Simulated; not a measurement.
The system is ThAs.

```
Th As
1.0
     0.00000    2.98600    2.98600
     2.98600    0.00000    2.98600
     2.98600    2.98600    0.00000
Th As
1 1
Direct
  0.00000 0.00000 0.00000
  0.50000 0.50000 0.50000
```

| Quantity | Value |
| --- | --- |
| Program | unnamed code |
| Task | single point |
| Functional | PBE |
| Potentials or basis | built-in PAW |
| Cutoff | 420 eV (not typed: the program's choice for these potentials) |
| k mesh | 8 × 8 × 8 |
| Occupations | fermi-dirac, width 0.05 eV |
| Spin | no spin polarisation |

On this cell: pressure 2.1 GPa; largest force zero by symmetry; band gap on the k mesh none (metal or under the smearing width).

The same run follows on a disturbed copy (atoms moved at random, drawn with an rms of 0.05 Å):

```
Th As
1.0
     0.00000    2.98600    2.98600
     2.98600    0.00000    2.98600
     2.98600    2.98600    0.00000
Th As
1 1
Direct
  0.00884 0.98963 0.01321
  0.49959 0.51753 0.48980
```

**Question.** What changes?

**Answer.** The energy (extrapolated to zero smearing) moves by +25.6 meV/atom; pressure 2.5 GPa; largest force 0.903 eV/Å; band gap on the k mesh none (metal or under the smearing width).

Forces on the atoms (eV/Å):
```
Th   0.105 -0.782  0.439
As  -0.105  0.782 -0.439
```

Stress tensor (GPa, compression positive):
```
 2.08  0.04 -0.02
 0.04  3.00  0.18
-0.02  0.18  2.37
```

Caveats: spin-orbit coupling is left out, which moves the levels of the heavy elements.

Run times: of two timed runs behind this (PBE single point; inputs of 2 atoms), the shorter needed 0.98 s of wall time and the longer 10 s, on 2 threads of Arm Neoverse V1. Launch command: `dft run input.yaml --threads 2 --pin off --max-ram 5120MiB --backend cpu --events-out ev --progress --plain --runs-dir out`. The hosts were shared, so the times are rough. The program was a development build.
